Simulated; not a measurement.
Runs of the program on GaAs. Symmetry: F-43m, No. 216, cubic system. The conventional cell has a = 5.654 Å, b = 5.654 Å, c = 5.654 Å, α = 90.00°, β = 90.00°, γ = 90.00°. As (site symmetry -43m) has 4 Ga at 2.45 Å as nearest neighbours. Ga (site symmetry -43m) is surrounded by 4 As at 2.45 Å.

```tsv
task	level	potentials or basis	k mesh	cutoff (eV)	basis error allowed	mesh quality	gap on the mesh (eV)	pressure (GPa)	V0 of scaled cells (Å³/atom)	B0 (GPa)
equation of state	r2SCAN	all-electron LAPW, scalar-relativistic	8 × 8 × 8	-	0.001 eV/atom	not flagged	-	-	(a)	(b)
single point	PBE	all-electron PAW datasets made for the crystal	4 × 4 × 4	220	-	coarse	0.51	3.5	-	-
single point	PBE0	all-electron PAW datasets made for the crystal	4 × 4 × 4	360	-	coarse	2.14	1.3	-	-
single point	HSE06	all-electron PAW datasets made for the crystal	4 × 4 × 4	360	-	coarse	1.49	1.5	-	-
equation of state	PBEsol	all-electron LAPW, scalar-relativistic	8 × 8 × 8	-	0.001 eV/atom	not flagged	-	-	22.65	69
band structure	r2SCAN	all-electron LAPW, scalar-relativistic	8 × 8 × 8	316	0.001 eV/atom	not flagged	1.02	0.5	-	-
```

Alike in all rows: no spin polarisation; cell as given; smearing fermi-dirac 0.05 eV.

Problem. Fill in the values left out.

Solution. (a) 22.76; (b) 73.

Caveats: some runs use coarse meshes.

A k mesh can miss the band edges, and the runs leave out spin-orbit coupling on As, Ga.

The runs don't all hold the same shells in valence.

Wall-clock times with 2 atoms in the input: PBE single point, 13 s; r2SCAN band structure, 65 s; PBE0 single point, 1.9 min; HSE06 single point, 2.2 min; PBEsol equation of state, 3.9 min; r2SCAN equation of state, 4.4 min. They ran on one thread of Intel Xeon at 2.5 GHz (Skylake/Cascade Lake). This isn't a like-for-like benchmark. The hosts were shared, so the times are rough. The program was a development build.
